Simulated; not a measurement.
Relaxed bulk Ba2PbO4:

```
CELL_PARAMETERS angstrom
-2.19359 2.19359 6.64723
2.19359 -2.19359 6.64723
2.19359 2.19359 -6.64723
ATOMIC_POSITIONS crystal
Ba 0.35571 0.35571 0.00000
Ba 0.64429 0.64429 0.00000
Pb 0.00000 0.00000 0.00000
O 0.00000 0.50000 0.50000
O 0.50000 0.00000 0.50000
O 0.16413 0.16413 0.00000
O 0.83587 0.83587 0.00000
```

Miller indices refer to the conventional cell of I4/mmm (No. 139), a = 4.387 Å, b = 4.387 Å, c = 13.294 Å, α = 90.00°, β = 90.00°, γ = 90.00°. The bulk's gap is 1.31 eV.

All numbers below come from DFT PBE, scalar-relativistic, plane waves, PAW. Cutoff 420 eV, Gaussian smearing of 0.05 eV, no spin polarisation. A dipole correction acts along the normal.

A relaxed slab with low-index faces, about a nanometre thick, has these properties:

```yaml
Surface_energy_mean_of_both_faces: 0.55 J/m²
Gap_of_the_slab_on_the_mesh: 1.46 eV
```

**Question.** Which low-index plane was cut, and which atoms end it?

**Answer.** The (001) plane, with O in the top plane and O in the bottom one as cut, before relaxation. The planes from bottom to top: O, Ba, PbO2, Ba, O, O, Ba, PbO2, Ba, O.

Spin-orbit coupling is left out, which matters for the bands of heavy elements.

Wall-clock times, where recorded: PBE single point (2 runs, 7 to 14 atoms), 52 to 53 s each; PBE cell relaxation (7 atoms), 2.5 min; PBE relaxation (14 atoms), 4.7 min. They ran on one thread (processor not recorded). This isn't a like-for-like benchmark. The program was a development build.
